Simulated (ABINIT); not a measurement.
Crystal: HgS.

```
Hg S
1.0
     0.00000    2.92585    2.92585
     2.92585    0.00000    2.92585
     2.92585    2.92585    0.00000
Hg S
1 1
Direct
  0.00000 0.00000 0.00000
  0.75000 0.75000 0.75000
```

Measurements of this composition are mostly on another form, of space group No. 152.

- Program: ABINIT 10.8.3 (patched build)
- Task: relaxation of cell and atoms
- Functional: PBE
- Potentials or basis: PseudoDojo NC SR PBE v0.4 stringent
- Cutoff: 1034 eV
- k mesh: 6 × 6 × 6
- Occupations: fermi-dirac, width 0.05 eV
- Spin: no spin polarisation

At the start: pressure 4.2 GPa; volume 25.05 Å³/atom.

Q: How do energy, volume and symmetry change on relaxing?

A: Over 5 steps the energy falls by 22.4 meV/atom and the volume is 26.87 Å³/atom (+7.3 %); space group F-43m (No. 216, to 0.05 Å).

Step by step:
| step | energy change (eV) | largest force (eV/Å) | pressure (GPa) | volume (Å³) |
| --- | --- | --- | --- | --- |
| 1 | 0.0000 | 0.0000 | 4.21 | 50.09 |
| 2 | -0.0152 | 0.0000 | 3.34 | 50.74 |
| 3 | -0.0446 | 0.0000 | 0.25 | 53.48 |
| 4 | -0.0448 | 0.0000 | 0.02 | 53.72 |
| 5 | -0.0448 | 0.0000 | 0.00 | 53.74 |

Final structure:
```cif
data_structure
_symmetry_space_group_name_H-M 'P 1'
_symmetry_Int_Tables_number 1
_cell_length_a 4.2359
_cell_length_b 4.2359
_cell_length_c 4.2359
_cell_angle_alpha 60.000
_cell_angle_beta 60.000
_cell_angle_gamma 60.000
_cell_volume 53.74
loop_
_atom_site_label
_atom_site_type_symbol
_atom_site_fract_x
_atom_site_fract_y
_atom_site_fract_z
_atom_site_occupancy
Hg1 Hg 0.00000 0.00000 0.00000 1
S1 S 0.75000 0.75000 0.75000 1
```

The PBE cell relaxation behind this (2 atoms in its input) needed 4 min of wall time on one thread of AMD EPYC 7R43 (Zen 3). Launch command: `abinit run.abi > log 2>&1`. The host was shared with other jobs, which can slow a run.
